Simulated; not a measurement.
**Calculated with an electronic-structure code: YbMn2Sb2, settings compared**

input.yaml:

```yaml
crystal:
  lattice:
    - [4.492672, 0.0, 0.0]
    - [-2.246336, 3.890771, 0.0]
    - [0.0, 0.0, 7.390753]
  atoms:
    - { symbol: Yb, position: [0.0, 0.0, 0.0] }
    - { symbol: Mn, position: [0.3333, 0.6667, 0.62] }
    - { symbol: Mn, position: [0.6667, 0.3333, 0.38] }
    - { symbol: Sb, position: [0.3333, 0.6667, 0.26] }
    - { symbol: Sb, position: [0.6667, 0.3333, 0.74] }
  symmetry: { tolerance: 0.0003 }
kpoints:
  mp_grid: { grid: [5, 5, 3], shift: [0, 0, 0] }
magnetization:
  spin_polarized: false
scf:
  occupations: { method: fermi_dirac }
hamiltonian:
  pseudopotentials: { kind: paw }
  xc: pbesol
basis:
  ecutwfc: 420
output:
  forces: true
  stress: true
  eigenvalues: true
```

Launch command:

```bash
dft run input.yaml --threads 1 --pin off --max-ram 2560MiB --backend cpu --events-out ev --progress --plain --runs-dir out
```

Origin of the cell: a database entry, scaled a little.

The smearing width isn't typed, so it takes its default of 0.1 eV.

Output of this run (shortened):

```
Warning: the atoms were moved onto the symmetric positions of the space group found under crystal.symmetry.tolerance 3.0e-4 (fractional; no operation is sought that the atoms, as they stand i […]
Pseudopotentials: kind: paw
Pseudopotential: Yb, paw, valence charge 24, recommended cutoff 420 eV (normal), Yb.paw
Pseudopotential: Mn, paw, valence charge 15, recommended cutoff 420 eV (normal), Mn.paw
Pseudopotential: Sb, paw, valence charge 15, recommended cutoff 420 eV (normal), Sb.paw
Functional definition: PBEsol
  exchange = pbesol_x
  correlation = pbesol_c
Crystal: 5 atoms, lattice volume = 129.190 Å³
Basis set: ecut = 420 eV, 2539 PW (Γ), exchange–correlation on 64×64×100 points (8 copies of the dense FFT grid, shifted against one another)
Bands: 51, of which v1, the nominal top of the filled ones, is band 42 counted from 1 (41 counted from 0)
Symmetry: 12 space group operations
Space group: P-3m1 (ITA 164), of the structure as read, at distance tolerance 1.5e-3 Å
k-points: 12 of 75
[… 9 lines left out …]
Initial density: superposition of atomic densities (neutral atoms: chi_scale 0, normalization atom), corrected by the library's trained network
Functional: x = pbesol(κ = 0.804, μ = 0.123457), c = pbesol(β = 0.046)
SCF iter   1: F=—  HF=-34228.486988 eV  Δρ=1.86e-2  dr2=5.76e-1
SCF iter   2: F=—  HF=-34228.474254 eV  Δρ=1.26e-2  dr2=1.28e-1
SCF iter   3: F=—  HF=-34228.461891 eV  Δρ=1.38e-2  dr2=2.89e-1
SCF iter   4: F=—  HF=-34228.456882 eV  Δρ=3.20e-3  dr2=1.84e-2
SCF iter   5: F=—  HF=-34228.457273 eV  Δρ=5.33e-3  dr2=4.55e-2  recentre
[… 4 lines left out …]
SCF iter  10: F=—  HF=-34228.456114 eV  Δρ=1.02e-4  dr2=1.67e-5
SCF iter  11: F=—  HF=-34228.456114 eV  Δρ=2.25e-5  dr2=9.54e-7
SCF iter  12: F=—  HF=-34228.456114 eV  Δρ=1.52e-5  dr2=4.57e-7
SCF iter  13: F=—  HF=-34228.456114 eV  Δρ=7.38e-6  dr2=1.15e-7
SCF iter  14: F=-34228.456114 eV  HF=-34228.456114 eV  Δρ=2.54e-6  dr2=1.19e-8
SCF 1 converged in 14 iterations: F = -34228.456114 eV  dr2 = 1.19e-8
SCF converged after 14 iterations
Free energy (F): -34228.456114 eV
Harris-Foulkes:  -34228.456114 eV  (|F-HF|=8.11e-9)
Internal energy: -34228.014958 eV  (E = F + TS)
E sigma→0 (E₀):  -34228.235536 eV
Entropy (-TS):   -0.441156 eV (-88.231 meV/atom)
Fermi energy:    10.155067 eV
--- Per-component energies (eV) ---
  E_band       = -925.204160
  E_kinetic    = 1375.569753
  E_local      = -14186.382253  (includes V_loc(G=0)·N_el)
  E_nonlocal   = 1775.814892
  E_hartree    = 6135.084694
  E_xc         = -656.903361
  E_vxc        = -678.620110  (∫ρ·V_xc dr)
  E_paw        = -18783.329971  (= ΣΔE_a)
  E_vpaw       = -1481.757060  (= ΣTr[D̂ρ^β])
  E_aug_tail   = -0.000021  (compensation charges beyond the density's cutoff)
  E_ewald      = -9890.000900
  E_core_change = 2.132209  (= ΣΔE_core)
  E_smearing   = -0.441156  (= −TS)
  Σ components = -34228.456114   (vs F -34228.456114, Δ=0.00e0)
--- Forces (eV/Å), atoms counted from 1 ---
  atom   1  Yb     0.000000     0.000000     0.000000
  atom   2  Mn    -0.000000    -0.000000    -0.522092
  atom   3  Mn     0.000000     0.000000     0.522092
  atom   4  Sb     0.000000    -0.000000     1.274981
  atom   5  Sb    -0.000000     0.000000    -1.274981
  max |Σ_I F_I| component: 9.25e-18 eV/Å
--- Stress (GPa, compression-positive) ---
      -13.827402       0.000000      -0.000000
        0.000000     -13.827402      -0.000000
       -0.000000       0.000000     -12.962284
  P = ⅓ Tr σ = -13.5390 GPa (-135.390 kbar)
```

The same input was run again with these changes:

1. `basis.ecutrho_ratio` default → 6
2. `scf.mixing.preconditioner` default → ldos; `scf.lower_state_search` default → standard
3. `hamiltonian.xc` pbesol → r2scan
4. `hamiltonian.hubbard` default → { sites: [{ species: Mn, l: d, u_eff: 20.0 }] }; `scf.max_iter` default → 100

```json
{"run": "base", "end": "converged", "SCF iterations": "14", "P (GPa)": "-13.54", "max force component (eV/Å)": "1.275", "moment (μB)": "–", "ΔE(σ→0) (meV/atom)": "0"}
{"run": "1", "end": "converged", "SCF iterations": "13", "P (GPa)": "-13.54", "max force component (eV/Å)": "1.275", "moment (μB)": "–", "ΔE(σ→0) (meV/atom)": "0.00"}
{"run": "2", "end": "converged", "SCF iterations": "14", "P (GPa)": "-13.54", "max force component (eV/Å)": "1.275", "moment (μB)": "–", "ΔE(σ→0) (meV/atom)": "0.00"}
{"run": "3", "end": "converged", "SCF iterations": "24", "P (GPa)": "-12.11", "max force component (eV/Å)": "1.271", "moment (μB)": "–", "ΔE(σ→0) (meV/atom)": "–"}
{"run": "4", "end": "converged", "SCF iterations": "42", "P (GPa)": "3.76", "max force component (eV/Å)": "2.147", "moment (μB)": "–", "ΔE(σ→0) (meV/atom)": "–"}
```

Energies are compared only where functional, datasets, charge and starting cell are the same.

Not properties of the system: run 4 (an enormous U).

Caveats of the base run: f shells without a U or exact exchange are poorly placed; no spin polarisation, so a magnetic state may lie lower; no spin-orbit coupling, though heavy elements are present; the k mesh is coarse if the cell is a metal.

Run 3: the cutoff lies below the datasets' advice.

The base run ran for 6.1 s on 1 thread of INTEL(R) XEON(R) PLATINUM 8581C CPU @ 2.10GHz (Emerald Rapids), on a shared host, peak memory 0.51 GiB, from the program's own first density.
